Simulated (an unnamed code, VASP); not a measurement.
## Two plane-wave programs on TiPt

Contents of INCAR:

```
PREC     = Accurate       # precision mode
ENCUT    = 520            # plane-wave cutoff, eV
EDIFF    = 1E-7           # SCF threshold, eV
ISMEAR   = -1             # smearing method
SIGMA    = 0.05           # smearing width, eV
LREAL    = False          # projectors in reciprocal space
LASPH    = True           # aspherical terms in the spheres
NELM     = 100            # most SCF steps
ALGO     = Normal         # electronic algorithm
ISIF     = 2              # what is computed and relaxed
LWAVE    = False          # write WAVECAR
LCHARG   = False          # write CHGCAR
GGA      = PE             # functional
NBANDS   = 18             # bands
```

File KPOINTS:

```
regular mesh
0
Gamma
  8 8 8
```

File POSCAR:

```
TiPt
1.0
    3.2131396889      0.0000000000      0.0000000000
    0.0000000000      3.2131396889      0.0000000000
    0.0000000000      0.0000000000      3.2131396889
Pt Ti
1 1
Direct
    0.0000000000      0.0000000000      0.0000000000
    0.5000000000      0.5000000000      0.5000000000
```

input.yaml

```yaml
crystal:
  lattice:
    - [3.2131396889, 0.0, 0.0]
    - [0.0, 3.2131396889, 0.0]
    - [0.0, 0.0, 3.2131396889]
  atoms:
    - { symbol: Pt, position: [0.0, 0.0, 0.0] }
    - { symbol: Ti, position: [0.5, 0.5, 0.5] }
hamiltonian:
  xc: pbe
  pseudopotentials: { kind: paw }
kpoints:
  mp_grid: { grid: [8, 8, 8] }
scf:
  occupations: { method: fermi_dirac, width: 0.05 }
output:
  forces: true
  stress: true
  eigenvalues: true
```

Change from the starting cell: volume scaled by 1.02.

Alike in both runs: task single point; functional PBE; k mesh 8 × 8 × 8; occupations fermi-dirac, width 0.05 eV; no spin polarisation.

|  | VASP | unnamed code |
| --- | --- | --- |
| version | VASP 6.6.1 | unnamed code |
| potentials or method | VASP PAW PBE potentials, release 64 (Pt, Ti_sv) | unnamed-code PAW |
| plane-wave cutoff (eV) | 520 | 420 |
| valence electrons in the cell | 22 | 30 |

```tsv
	VASP	unnamed code	unnamed code less VASP
gap on the k mesh at the Fermi level (eV)	none	none	-
pressure (GPa)	-5.4	-5.2	+0.19
```

A gap of «none» marks a metal or a gap that the smearing closes. The functional is the same, so the differences come from potentials, cutoffs and numerics. The two sets of potentials don't hold the same shells in valence.

The runs have no spin-orbit coupling, so splittings on Pt are missing.

How long it took:

|  | VASP | unnamed code |
| --- | --- | --- |
| wall time | not given | 0.94 s |
| run on | 1 core | 2 threads |
| processor | AMD EPYC 9R45 (Zen 5) | Intel Xeon Platinum 8259CL (Skylake/Cascade Lake) |
| launch command | `mpirun -np 1 vasp_std > vasp.out` | `dft run input.yaml --threads 2 --pin off --max-ram 5120MiB --backend cpu --events-out ev --progress --plain --runs-dir out` |

Each run was timed once on a shared host, so it is rough. A run may also have computed things that aren't shown. The unnamed code was a development build.
